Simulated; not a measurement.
Crystal: YSi2.

```xyz
3
Lattice="3.8500 0.0000 0.0000 -1.9250 3.3342 0.0000 0.0000 0.0000 4.1400" Properties=species:S:1:pos:R:3 pbc="T T T"
Y     0.0000    0.0000    0.0000
Si    1.9250    1.1114    2.0700
Si    0.0000    2.2228    2.0700
```

```yaml
Program: an electronic-structure code
Task: relaxation of cell and atoms
Functional: RPBE
Potentials_or_basis: built-in PAW
Cutoff: "420 eV (not typed: the program's choice for these potentials)"
k_mesh: 8 × 8 × 7
Occupations: fermi-dirac, width 0.05 eV
Spin: no spin polarisation
```

At the start: volume 17.71 Å³/atom.

Task: Where does the relaxation end?

Result: It ends after 8 steps and the volume is 19.62 Å³/atom (+10.7 %); space group P6/mmm (No. 191, to 0.05 Å).

The path:
```tsv
step	energy change (eV)	largest force (eV/Å)	volume (Å³)
1	0.0000	0.0000	53.14
2	-0.2891	0.0000	57.93
3	-0.3417	0.0000	57.93
4	-0.3488	0.0000	58.63
5	-0.3495	0.0000	58.80
6	-0.3513	0.0000	58.80
7	-0.3513	0.0000	58.86
8	-0.3513	0.0000	58.86
```

Final structure:
```xyz
3
Lattice="4.1318 0.0000 0.0000 -2.0659 3.5782 0.0000 0.0000 0.0000 3.9809" Properties=species:S:1:pos:R:3 pbc="T T T"
Y     0.0000    0.0000    0.0000
Si    2.0659    1.1927    1.9904
Si    0.0000    2.3855    1.9904
```

Caveat: the plane-wave basis is chosen anew once the cell has moved, so the energies of steps on either side of that aren't comparable; the PAW data sets come from PBE, with cores solved anew for the run's functional, which leaves a small shift of forces and pressure.

Time and hardware: the RPBE cell relaxation behind this (3 atoms in its input) needed 9.9 s of wall time on 2 threads of Arm Neoverse V1, with a peak memory of 0.35 GiB. The command was `dft run input.yaml --threads 2 --pin off --max-ram 5632MiB --backend cpu --events-out ev --progress --plain --runs-dir out`. The host was shared with other jobs. The program was a development build.
